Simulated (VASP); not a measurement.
Input of a VASP 6.6.1 run:

File INCAR:

```
PREC = Accurate
ENCUT = 520
EDIFF = 1E-6
ISMEAR = 0
SIGMA = 0.05
LREAL = False
LASPH = True
NELM = 100
ALGO = Fast
ISIF = 2
LWAVE = False
LCHARG = True
LELF = True
LVHAR = True
NBANDS = 26
```

Contents of KPOINTS:

```
Automatic mesh
0
Gamma
  12 12 6
```

The input POSCAR:

```
GaAs
1.0
    3.7753007896      0.0000000000      0.0000000000
   -1.8876503948      3.2695063907      0.0000000000
    0.0000000000      0.0000000000      6.8188622888
Ga As
2 2
Direct
    0.3333333300      0.6666666700      1.0379427783
    0.6666666700      0.3333333300      0.5379427783
    0.3333333300      0.6666666700      0.3360572217
    0.6666666700      0.3333333300      0.8360572217
```

Potentials or basis: VASP PAW LDA potentials, release 64 (Ga_d, As).

Run with:

```bash
$ cat potpaw_LDA.64/Ga_d/POTCAR potpaw_LDA.64/As/POTCAR > POTCAR
$ mpirun -np 1 vasp_std > vasp.out
```

(1) What does it give for the pressure?

(2) Estimate the band gap on the k mesh.

(3) Estimate the largest force.

Answers

(1) 10.0 GPa.

(2) none (metal or under the smearing width).

(3) 7.307 eV/Å.

Caveat: forces of over 1 eV/Å show positions far from the minimum, so gaps and moduli don't describe the material at rest.

Cost: the LDA single point behind this (4 atoms in its input) needed 90 s (wall time) on one MPI rank of Intel Xeon Platinum 8488C (Sapphire Rapids). The host was shared with other jobs, which can slow a run.
